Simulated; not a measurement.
**Calculated ¹⁴N nuclear quadrupole resonance for TaNO**

Cell: a COD entry, its atoms then relaxed with PBE in this cell.

```cif
data_structure
_symmetry_space_group_name_H-M 'P 1'
_symmetry_Int_Tables_number 1
_cell_length_a 4.9900
_cell_length_b 5.0500
_cell_length_c 5.2000
_cell_angle_alpha 90.000
_cell_angle_beta 99.800
_cell_angle_gamma 90.000
_cell_volume 129.13
loop_
_atom_site_label
_atom_site_type_symbol
_atom_site_fract_x
_atom_site_fract_y
_atom_site_fract_z
_atom_site_occupancy
Ta1 Ta 0.29376 0.04564 0.21586 1
Ta2 Ta 0.70624 0.54564 0.28414 1
Ta3 Ta 0.70624 0.95436 0.78414 1
Ta4 Ta 0.29376 0.45436 0.71586 1
N5 N 0.44283 0.75590 0.47980 1
N6 N 0.55717 0.25590 0.02020 1
N7 N 0.55717 0.24410 0.52020 1
N8 N 0.44283 0.74410 0.97980 1
O9 O 0.06209 0.32582 0.34672 1
O10 O 0.93791 0.82582 0.15328 1
O11 O 0.93791 0.67418 0.65328 1
O12 O 0.06209 0.17418 0.84672 1
```

Sites (sets of like atoms) are named by element and the number of their first atom in this list.

Computed with an electronic-structure code: DFT, PBE, plane waves and PAW, scalar-relativistic, 420 eV cutoff, Γ-centred 6×6×6 k-points, Fermi–Dirac smearing 0.02 eV.

¹⁴N: I = 1, Q = 20.44 mb (year-2017 value). Static lattice, zero field.

Task: The simulated lines lie at 0.134, 0.349, 0.484 MHz. What are |C_Q|, η and |V_zz| at N?

Result: For I = 1 the lines are ν± = (3/4)|C_Q|(1 ± η/3) and ν₀ = |C_Q|η/2. Here |C_Q| = 0.555 MHz, η = 0.48 and |V_zz| = 1.12 × 10²¹ V/m². The calculation gives V_zz positive; the lines don't show the sign. The site has 4 Ta at 2.06–2.17 Å.

Without spin–orbit coupling the gradients at and beside Ta can be off by some per cent, at some sites by more.

A run of the calculation behind this (12 atoms in its input) took 47 s on 4 threads of Arm Neoverse V1, with a peak memory of 0.88 GiB. Command: `dft run input.yaml --threads 4 --pin off --max-ram 8192MiB --backend cpu --events-out ev --progress --plain --runs-dir out`. The host was shared, so the time is rough. The program was a development build.
